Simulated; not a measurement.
## Settings compared: CdCu₂SnSe₄

The input file (plane waves):

```yaml
crystal:
  lattice:
    - [0.0, 5.811238, 0.0]
    - [5.811238, 0.0, 0.0]
    - [2.905619, 2.905619, -5.679995]
  atoms:
    - { symbol: Se, position: [0.39975, 0.39975, 0.7247] }
    - { symbol: Se, position: [0.60025, 0.12445, 0.2753] }
    - { symbol: Se, position: [0.87555, 0.87555, 0.7247] }
    - { symbol: Se, position: [0.12445, 0.60025, 0.2753] }
    - { symbol: Sn, position: [0.5, 0.5, 0.0] }
    - { symbol: Cd, position: [0.0, 0.0, 0.0] }
    - { symbol: Cu, position: [0.75, 0.25, 0.5] }
    - { symbol: Cu, position: [0.25, 0.75, 0.5] }
  symmetry: { tolerance: 0.0003 }
kpoints:
  mp_grid: { grid: [4, 4, 4], shift: [0, 0, 0] }
magnetization:
  spin_polarized: false
scf:
  occupations: { method: gaussian, width: 0.0639 }
hamiltonian:
  pseudopotentials: { kind: paw }
  xc: pbesol
basis:
  ecutwfc: 420
output:
  forces: true
  stress: true
  eigenvalues: true
```

Run with:

```bash
dft run input.yaml --threads 1 --pin off --max-ram 2560MiB --backend cpu --events-out ev --progress --plain --runs-dir out
```

Origin of the cell: a database entry, scaled a little.

Output of this run (shortened):

```
SCF iter   1: F=—  HF=-49010.756983 eV  Δρ=6.97e-3  dr2=6.23e-2  defer=12
SCF iter   2: F=—  HF=-49010.754660 eV  Δρ=6.47e-3  dr2=5.69e-2  defer=103
SCF iter   3: F=—  HF=-49010.742467 eV  Δρ=2.04e-3  dr2=5.80e-3  defer=64
SCF iter   4: F=—  HF=-49010.741484 eV  Δρ=4.82e-4  dr2=5.38e-4  defer=64
SCF iter   5: F=—  HF=-49010.741518 eV  Δρ=1.45e-4  dr2=4.48e-5  defer=64
SCF iter   6: F=—  HF=-49010.741566 eV  Δρ=4.10e-5  dr2=4.17e-6  defer=64
SCF iter   7: F=—  HF=-49010.741568 eV  Δρ=1.98e-5  dr2=6.25e-7  defer=64
SCF iter   8: F=—  HF=-49010.741568 eV  Δρ=9.82e-6  dr2=1.47e-7
SCF iter   9: F=-49010.741568 eV  HF=-49010.741568 eV  Δρ=1.10e-6  dr2=2.59e-9
SCF 1 converged in 9 iterations: F = -49010.741568 eV  dr2 = 2.59e-9
SCF converged after 9 iterations
Free energy (F): -49010.741568 eV
Harris-Foulkes:  -49010.741568 eV  (|F-HF|=9.90e-10)
Internal energy: -49010.740030 eV  (E = F + TS)
E sigma→0 (E₀):  -49010.740799 eV
Entropy (-TS):   -0.001538 eV (-0.192 meV/atom)
Fermi energy:    8.919866 eV
--- Per-component energies (eV) ---
  E_band       = -3108.928203
  E_kinetic    = 1769.334026
  E_local      = -25877.955803  (includes V_loc(G=0)·N_el)
  E_nonlocal   = -1560.776118
  E_hartree    = 12227.427946
  E_xc         = -1142.853206
  E_vxc        = -937.196692  (∫ρ·V_xc dr)
  E_paw        = -18822.837061  (= ΣΔE_a)
  E_vpaw       = -957.188750  (= ΣTr[D̂ρ^β])
  E_aug_tail   = -0.001863  (compensation charges beyond the density's cutoff)
  E_ewald      = -15608.150957
  E_core_change = 5.073006  (= ΣΔE_core)
  E_smearing   = -0.001538  (= −TS)
  Σ components = -49010.741568   (vs F -49010.741568, Δ=0.00e0)
--- Forces (eV/Å), atoms counted from 1 ---
  atom   1  Se    -0.498101    -0.498101     0.598572
  atom   2  Se    -0.498101     0.498101    -0.598572
  atom   3  Se     0.498101     0.498101     0.598572
  atom   4  Se     0.498101    -0.498101    -0.598572
  atom   5  Sn    -0.000000     0.000000     0.000000
  atom   6  Cd    -0.000000     0.000000     0.000000
  atom   7  Cu    -0.000000     0.000000     0.000000
  atom   8  Cu    -0.000000     0.000000     0.000000
  max |Σ_I F_I| component: 1.05e-16 eV/Å
--- Stress (GPa, compression-positive) ---
        0.633292       0.000000      -0.000000
        0.000000       0.633292      -0.000000
       -0.000000      -0.000000       1.220557
  P = ⅓ Tr σ = 0.8290 GPa (8.290 kbar)
```

The same input was run again with these changes:

1. `scf.mixing.algorithm` default → msr1; `scf.mixing.beta` default → 0.2; `kpoints.mp_grid.grid` [4, 4, 4] → [3, 3, 3]
2. `hamiltonian.xc` pbesol → revpbe
3. `scf.eigensolver.kind` default → davidson
4. `hamiltonian.xc` pbesol → pbe

| run | end | SCF iterations | P (GPa) | max force component (eV/Å) | moment (μB) | ΔE(σ→0) (meV/atom) |
| --- | --- | --- | --- | --- | --- | --- |
| base | converged | 9 | 0.83 | 0.599 | – | 0 |
| 1 | converged | 8 | 0.91 | 0.601 | – | 3.04 |
| 2 | converged | 8 | 5.77 | 0.547 | – | – |
| 3 | converged | 9 | 0.83 | 0.599 | – | 0.00 |
| 4 | converged | 8 | 4.20 | 0.572 | – | – |

Energies are compared only where functional, datasets, charge and starting cell are the same.

Not properties of the system: run 1 (too coarse or loose: `kpoints.mp_grid.grid` = [3, 3, 3]).


Run 2: forces of this functional can be a tenth off on datasets made under PBE.

Time of the base run: 22 s on 1 thread of Arm Neoverse V1, on a shared host, peak memory 0.52 GiB, from the program's own first density.
